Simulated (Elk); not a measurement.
Na2S under changes of volume

One of the cells (23.385 Å³/atom); the others are scaled copies at fixed shape and fractional positions:

```xyz
3
Lattice="0.0000 3.2735 3.2735 3.2735 0.0000 3.2735 3.2735 3.2735 0.0000" Properties=species:S:1:pos:R:3 pbc="T T T"
S     0.0000    0.0000    0.0000
Na    4.9102    4.9102    4.9102
Na    1.6367    1.6367    1.6367
```

* Program: Elk 11.2.3 (patched build)
* Functional: PBEsol
* Potentials or basis: APW+lo converged
* rgkmax: 10
* k mesh: 7 × 7 × 7
* Occupations: fermi-dirac, width 0.05 eV
* Spin: no spin polarisation

| volume (Å³/atom) | energy over the lowest point (meV/atom) | gap on the mesh (eV) |
| --- | --- | --- |
| 21.982 | ? | ? |
| 22.450 | 0.86 | 2.49 |
| 22.918 | 0.00 | 2.42 |
| 23.385 | 0.89 | 2.36 |
| 23.853 | 3.36 | 2.30 |
| 24.321 | 7.24 | 2.24 |
| 24.789 | 12.39 | 2.18 |

Question: What does the run at 21.982 Å³/atom give?

Answer: Energy over the lowest point 3.68 meV/atom; gap on the mesh 2.56 eV.

Worked out: A Birch-Murnaghan fit of order 3 (a polynomial in V^(-2/3)) to the other rows has its minimum at 22.91 Å³/atom with B0 = V·E''(V) = 29 GPa and B' = 4.3. It gives 3.68 meV/atom at 21.982 Å³/atom, against the run's 3.68. A straight line through the other rows of the gap, of slope -3.1 eV per unit of ln V (its deformation potential), extrapolates to 2.55 eV, against the run's 2.56.

Energies are extrapolated to zero smearing.

Time and hardware: 7 timed runs behind this (PBEsol equation of state; inputs of 3 atoms) took 50 to 70 s of wall time each (median 57 s), on 4 threads of Arm Neoverse V1. Launch command: `OMP_NUM_THREADS=4 elk`. The hosts were shared, so the times are rough.
